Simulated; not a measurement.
A run of the program is set up as follows.

The input input.yaml:

```yaml
crystal:
  lattice:
    - [7.298, 0.0, 0.0]
    - [-3.649, 6.3202533968, 0.0]
    - [0.0, 0.0, 3.899]
  atoms:
    - { symbol: W, position: [0.0, 0.5, 0.0] }
    - { symbol: W, position: [0.5, 0.5, 0.0] }
    - { symbol: W, position: [0.5, 0.0, 0.0] }
    - { symbol: O, position: [0.424, 0.212, 0.0] }
    - { symbol: O, position: [0.212, 0.788, 0.0] }
    - { symbol: O, position: [0.788, 0.576, 0.0] }
    - { symbol: O, position: [0.576, 0.788, 0.0] }
    - { symbol: O, position: [0.788, 0.212, 0.0] }
    - { symbol: O, position: [0.212, 0.424, 0.0] }
    - { symbol: O, position: [0.0, 0.5, 0.5] }
    - { symbol: O, position: [0.5, 0.5, 0.5] }
    - { symbol: O, position: [0.5, 0.0, 0.5] }
hamiltonian:
  xc: pbesol
  pseudopotentials: { kind: paw }
  hubbard: { sites: [{ species: W, l: d, u_eff: 4.0 }] }
kpoints:
  mp_grid: { grid: [3, 3, 5] }
scf:
  occupations: { method: fermi_dirac, width: 0.05 }
output:
  forces: true
  stress: true
  eigenvalues: true
  write_density: true
  write_potential: true
  elf: true
  volumetric_format: npy
relax:
  f_tol: 0.01
  max_steps: 40
  cell: { stress_tol: 0.05 }
```

Potentials or basis: built-in PAW.

Launch:

```bash
$ dft run input.yaml --threads 4 --pin off --max-ram 11264MiB --backend cpu --events-out ev --progress --plain --runs-dir out
```

(1) Predict the band gap on the k mesh.

(2) What does it give for the space group after relaxing (to 0.05 Å)?

(3) Estimate the relaxed cell.

(4) What does it give for the relaxed volume?

Results:

(1) 0.96 eV, indirect (least direct gap 1.77 eV).

(2) P6/mmm (No. 191).

(3) a = 7.391 Å, b = 7.391 Å, c = 3.801 Å, α = 90.00°, β = 90.00°, γ = 120.00°.

(4) 14.98 Å³/atom.

Caveat: odd divisions of the mesh miss points on the zone boundary, where band edges often lie, so the gap on the mesh can be too wide; the plane-wave basis is chosen anew once the cell has moved, so the energies of steps on either side of that aren't comparable; the pressure holds a Pulay correction of +0.6 GPa for the finite cutoff; spin-orbit coupling is left out, which moves the levels of the heavy elements; the PAW data sets come from PBE, with cores solved anew for the run's functional, which leaves a small shift of forces and pressure.

Time and hardware: a run of the PBEsol+U cell relaxation behind this (12 atoms in its input) took 18 s (wall time) on 4 threads of Arm Neoverse V1, with a peak memory of 0.62 GiB. The host was shared, so the time is rough. The program was a development build.
